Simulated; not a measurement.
The system is Br.

```
Br
1.0
    -1.42349    1.42349    3.57752
     1.42349   -1.42349    3.57752
     1.42349    1.42349   -3.57752
Br
1
Direct
  0.00000 0.00000 0.00000
```

* Program: an electronic-structure code
* Task: relaxation of cell and atoms
* Functional: PBE
* Potentials or basis: built-in PAW
* Cutoff: 420 eV (not typed: the program's choice for these potentials)
* k mesh: 13 × 13 × 13
* Occupations: fermi-dirac, width 0.05 eV
* Spin: no spin polarisation

At the start: volume 29.00 Å³/atom.

Problem. How do energy, volume and symmetry change on relaxing?

Solution. It ends after 12 steps and the volume is 37.03 Å³/atom (+27.7 %); space group I4/mmm (No. 139, to 0.05 Å).

The path:
```csv
step,energy change (eV),largest force (eV/Å),volume (Å³)
1,0.0000,0.0000,29.00
2,-0.0099,0.0000,30.50
3,-0.0171,0.0000,32.05
4,-0.0209,0.0000,33.37
5,-0.0215,0.0000,33.89
6,-0.0215,0.0000,34.09
7,-0.0229,0.0000,34.09
8,-0.0237,0.0000,34.84
9,-0.0244,0.0000,36.29
10,-0.0244,0.0000,36.91
11,-0.0244,0.0000,37.03
12,-0.0245,0.0000,37.03
```

Final structure:
```
CELL_PARAMETERS angstrom
-1.43506 1.43506 4.49521
1.43506 -1.43506 4.49521
1.43506 1.43506 -4.49521
ATOMIC_POSITIONS crystal
Br 0.00000 0.00000 0.00000
```

Caveat: the volume moved by over 15 %; the plane-wave basis is chosen anew once the cell has moved, so the energies of steps on either side of that aren't comparable; an odd number of electrons without spin polarisation forces a metal; a magnetic or distorted state may lie lower.

Timing: the PBE cell relaxation behind this took 16 s of wall time on 2 threads of Arm Neoverse V2, with a peak memory of 0.34 GiB. Command: `dft run input.yaml --threads 2 --pin off --max-ram 5632MiB --backend cpu --events-out ev --progress --plain --runs-dir out`. The host was shared with other jobs. The program was a development build.
